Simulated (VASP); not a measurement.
Set up this calculation in VASP 6.6.1, as the native input.

- Task: band structure
- Functional: LDA
- Potentials or basis: VASP PAW LDA potentials, release 64 (Hf_pv, S)
- Cutoff: 520 eV
- k mesh: 8 × 8 × 5
- Occupations: fermi-dirac, width 0.05 eV
- Spin: no spin polarisation
- Further INCAR settings: ALGO = Fast; EDIFF = 1e-06

The structure of HfS2 lies in POSCAR:

```
HfS2
1.0
    3.6396641800      0.0000000000      0.0000000000
   -1.8198320900      3.1520416411      0.0000000000
    0.0000000000      0.0000000000      6.0555624700
Hf S
1 2
Direct
    0.0000000000      0.0000000000      0.0000000000
    0.3333333333      0.6666666667      0.2360479500
    0.6666666667      0.3333333333      0.7639520500
```

The cell is a database's computed one.

These files were run (other wordings do the same):

INCAR

```
SYSTEM = HfS2
ALGO = Fast
EDIFF = 1E-6
ENCUT = 520
GGA = CA
ISIF = 2
ISMEAR = -1
LASPH = .TRUE.
LCHARG = .FALSE.
LMAXMIX = 4
LREAL = .FALSE.
LWAVE = .FALSE.
NELM = 80
PREC = Accurate
SIGMA = 0.05
```

KPOINTS

```
k-points
0
G
  8 8 5
  0 0 0
```

KPOINTS_OPT

```
path GMKGALHA,LM,KH
10
line-mode
reciprocal
 0.0000000000  0.0000000000  0.0000000000  G
 0.5000000000  0.0000000000  0.0000000000  M

 0.5000000000  0.0000000000  0.0000000000  M
 0.3333333333  0.3333333333  0.0000000000  K

 0.3333333333  0.3333333333  0.0000000000  K
 0.0000000000  0.0000000000  0.0000000000  G

 0.0000000000  0.0000000000  0.0000000000  G
 0.0000000000  0.0000000000  0.5000000000  A

 0.0000000000  0.0000000000  0.5000000000  A
 0.5000000000  0.0000000000  0.5000000000  L

 0.5000000000  0.0000000000  0.5000000000  L
 0.3333333333  0.3333333333  0.5000000000  H

 0.3333333333  0.3333333333  0.5000000000  H
 0.0000000000  0.0000000000  0.5000000000  A

 0.5000000000  0.0000000000  0.5000000000  L
 0.5000000000  0.0000000000  0.0000000000  M

 0.3333333333  0.3333333333  0.0000000000  K
 0.3333333333  0.3333333333  0.5000000000  H
```

Potentials or basis: VASP PAW LDA potentials, release 64 (Hf_pv, S).

Run with:

```console
$ cat potpaw_LDA.64/Hf_pv/POTCAR potpaw_LDA.64/S/POTCAR > POTCAR
$ mpirun -np 1 vasp_std > vasp.out
```

It gave:

- Pressure: -4.2 GPa
- Largest force: 0.251 eV/Å
- Band gap on the k mesh: 1.06 eV, indirect (least direct gap 1.77 eV)
- Band gap along the path: 1.03 eV, indirect (least direct gap 1.83 eV)

Caveat: spin-orbit coupling is left out, which moves the levels of the heavy elements.

It took 75 s on 1 thread of Intel(R) Xeon(R) Platinum 8488C (Sapphire Rapids) (shared host), peak memory 0.2 GiB.
